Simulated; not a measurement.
The cell comes from COD entry 1538039, which wasn't checked; take it as a given geometry. The listed cell was then made from it by scaling, straining or moving an atom.

An input for Ca2AsI: DFT, PBEsol, all-electron LAPW, scalar-relativistic.

Command: `dft run input.yaml --threads 1 --pin off --max-ram 4096MiB --backend cpu --events-out ev --progress --plain --runs-dir out` The run took 39 s on 1 thread of Arm Neoverse V2, with other jobs on the host, peak memory 0.48 GiB.

```yaml
crystal:
  lattice:
    - [2.1984991988, 1.2693041043, 7.2814]
    - [-2.1984991988, 1.2693041043, 7.2814]
    - [0.0, -2.5386082085, 7.2814]
  atoms:
    - { symbol: Ca, position: [0.2313, 0.2313, 0.2313] }
    - { symbol: Ca, position: [0.7687, 0.7687, 0.7687] }
    - { symbol: As, position: [0.5, 0.5, 0.5] }
    - { symbol: I, position: [0.0, 0.0, 0.0] }
kpoints:
  mp_grid: { grid: [7, 7, 7] }
  band_path:
    path:
      - [0.0, 0.0, 0.0]
      - [0.5, 0.5, 0.5]
      - [0.8130746913, 0.1869253087, 0.5]
      - [0.5, -0.1869253087, 0.1869253087]
      - [0.5, 0.0, 0.0]
      - [0.0, 0.0, 0.0]
      - [0.3434626543, -0.3434626543, 0.0]
      - [0.6565373456, 0.0, 0.3434626544]
      - [0.5, 0.0, 0.5]
    npoints: 5
scf:
  occupations: { method: fermi_dirac, width: 0.03 }
hamiltonian:
  xc: pbesol
  pseudopotentials: { kind: all_electron, lapw: { basis_error: 0.001 } }
output:
  forces: true
  stress: true
  eigenvalues: true
```

Set-up and iterations as logged by the program (the results part is left out, to be predicted):

```
LAPW: plane waves up to 6.938 Å⁻¹, error target 1.0e-3 eV per atom; small_component_spin mean_spin; Ca in spheres of 1.425 Å, 10 of its electrons in bands, Dirac shells []; As in spheres of 1.480 Å, 23 of its electrons in bands, Dirac shells []; I in spheres of 1.544 Å, 25 of its electrons in bands, Dirac shells []
Engine: dft
Pseudopotentials: kind: all_electron
Pseudopotential: Ca, LAPW, valence charge 10, Koelling and Harmon's equation, gaussian nucleus
Pseudopotential: As, LAPW, valence charge 23, Koelling and Harmon's equation, gaussian nucleus
Pseudopotential: I, LAPW, valence charge 25, Koelling and Harmon's equation, gaussian nucleus
Functional definition: PBEsol
  exchange = pbesol_x
  correlation = pbesol_c
Crystal: 4 atoms, lattice volume = 121.915 Å³
Basis set: ecut = 183.3945199877506 eV, 677 PW (Γ), FFT grids on a1−a3, a2−a3, a3, exchange–correlation at level 2
Bands: 41, of which v1, the nominal top of the filled ones, is band 34 counted from 1 (33 counted from 0)
Symmetry: 12 space group operations
Space group: R-3m (ITA 166), of the structure as read, at distance tolerance 5.0e-5 Å
k-points: 44 of 343
Non-local potential: Ca, projectors of the file, none
Non-local potential: As, projectors of the file, none
Non-local potential: I, projectors of the file, none
Initial density: superposition of atomic densities (chi_scale 0.1, normalization cell, long waves kept (reshape's long-wave potential 0.26 eV rms))
Initial wavefunctions: plane waves of lowest kinetic energy (no species holds an atomic orbital)
Functional: x = pbesol(κ = 0.804, μ = 0.12345679012345678), c = pbesol(β = 0.046)
iter 1 solved again at ethr=4.72e-3 eV; its pass at ethr=1.00e-1 eV (dr2=3.21e0 eV) is discarded
SCF iter   1: F=—  HF=-292031.620182 eV  |F-HF|=—  |Δ(HF+E_count)|=         —  Δρ=2.39e-2  dr2=3.21e0  ethr=4.72e-3  ⟨swp⟩=2.0  Hψ=11850  notcnv=0
SCF iter   2: F=—  HF=-292030.775960 eV  |F-HF|=—  |Δ(HF+E_count)|=   8.44e-1  Δρ=1.20e-2  dr2=8.96e-1  ethr=4.72e-3  ⟨swp⟩=3.0  Hψ=5946  notcnv=0
SCF iter   3: F=—  HF=-292030.557700 eV  |F-HF|=—  |Δ(HF+E_count)|=   2.18e-1  Δρ=4.95e-3  dr2=1.63e-1  ethr=1.32e-3  ⟨swp⟩=3.1  Hψ=6030  notcnv=0
iter 4 solved again at ethr=1.02e-5 eV; its pass at ethr=2.40e-4 eV (dr2=6.92e-3 eV) is discarded
SCF iter   4: F=—  HF=-292030.533902 eV  |F-HF|=—  |Δ(HF+E_count)|=         —  Δρ=1.88e-3  dr2=6.92e-3  ethr=1.02e-5  ⟨swp⟩=2.0  Hψ=10029  notcnv=0
the basis was enlarged: its passes take 148.0 KiB over the memory plan, 1 of 1 planned eigensolver slots
SCF iter   5: F=—  HF=-292030.517680 eV  |F-HF|=—  |Δ(HF+E_count)|=   1.62e-2  Δρ=7.40e-4  dr2=1.11e-3  ethr=1.02e-5  ⟨swp⟩=2.8  Hψ=5775  notcnv=0
SCF iter   6: F=—  HF=-292030.517900 eV  |F-HF|=—  |Δ(HF+E_count)|=   2.20e-4  Δρ=3.48e-4  dr2=2.79e-4  ethr=1.63e-6  ⟨swp⟩=2.0  Hψ=5632  notcnv=0
SCF iter   7: F=—  HF=-292030.518014 eV  |F-HF|=—  |Δ(HF+E_count)|=   1.14e-4  Δρ=9.02e-5  dr2=2.20e-5  ethr=4.10e-7  ⟨swp⟩=3.0  Hψ=5752  notcnv=0
SCF iter   8: F=—  HF=-292030.518020 eV  |F-HF|=—  |Δ(HF+E_count)|=   6.14e-6  Δρ=2.11e-5  dr2=1.05e-6  ethr=3.24e-8  ⟨swp⟩=3.0  Hψ=5861  notcnv=0
SCF iter   9: F=—  HF=-292030.518019 eV  |F-HF|=—  |Δ(HF+E_count)|=   4.62e-7  Δρ=1.14e-5  dr2=2.42e-7  ethr=1.55e-9  ⟨swp⟩=2.5  Hψ=5662  notcnv=0
SCF iter  10: F=-292030.518019 eV  HF=-292030.518019 eV  |F-HF|=3.96e-9  |Δ(HF+E_count)|=   1.40e-7  Δρ=2.27e-6  dr2=1.41e-8  ethr=3.56e-10  ⟨swp⟩=3.0  Hψ=5850  notcnv=0
```

(1) What pressure will this run report?

(2) How large will the largest force be?

(3) Is there a band gap?

Results:

(1) -0.79 GPa (positive in compression).

(2) 0.048 eV/Å.

(3) 1.49 eV, indirect from Γ to F (0.5, 0, 0.5).
